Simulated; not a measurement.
# LiMg: what symmetry allows forces and stress to be

```xyz
2
Lattice="3.4153 0.0000 0.0000 0.0000 3.4153 0.0000 0.0000 0.0000 3.4153" Properties=species:S:1:pos:R:3 pbc="T T T"
Li    0.1500    0.0000    0.0000
Mg    1.7077    1.7077    1.7077
```

All numbers below come from DFT PBE, scalar-relativistic, plane waves, PAW.

Settings: cutoff 420 eV, Γ-centred mesh 10×10×10 on the computed 2-atom cell, Gaussian smearing of 0.10 eV; no spin polarisation.

This distorted cell has space group P4mm, with 8 operations.

Question: Without a calculation: in which directions can each atom feel a force?

Answer: A force must be left unchanged by every operation that keeps its atom in place, so it lies in the space that those operations leave fixed. Atoms that the group maps onto each other feel forces of one size.
| atom | site symmetry | operations at the site | equivalent to atom | allowed force (Cartesian) |
| --- | --- | --- | --- | --- |
| Li1 | 4mm | 8 | 1 | along (1.00, 0.00, 0.00) |
| Mg2 | 4mm | 8 | 2 | along (1.00, 0.00, 0.00) |

That leaves 2 independent force components of 6, tied by 1 condition that the forces sum to zero, so 1 remains. A relaxation in this cell that keeps the symmetry moves the atoms in these directions alone.

Question: And the stress tensor?

Answer: It must be invariant under the point group, which leaves 2 independent components: yz, xz, xy vanish; yy = zz.

Question: Do the computed values obey this?

Answer: Yes. Forces (eV/Å):
```
Li1 -0.306  0.000  0.000
Mg2  0.306  0.000  0.000
```

Stress (GPa, compression positive, xx yy zz yz xz xy): 0.31 0.58 0.58 0.00 0.00 0.00. The program imposes the same operations on density, forces and stress, so this confirms the analysis and is no independent test of the calculation.

The PBE single point behind this (2 atoms in its input) took 3.9 s (wall time) on one thread (processor not recorded). The program was a development build.
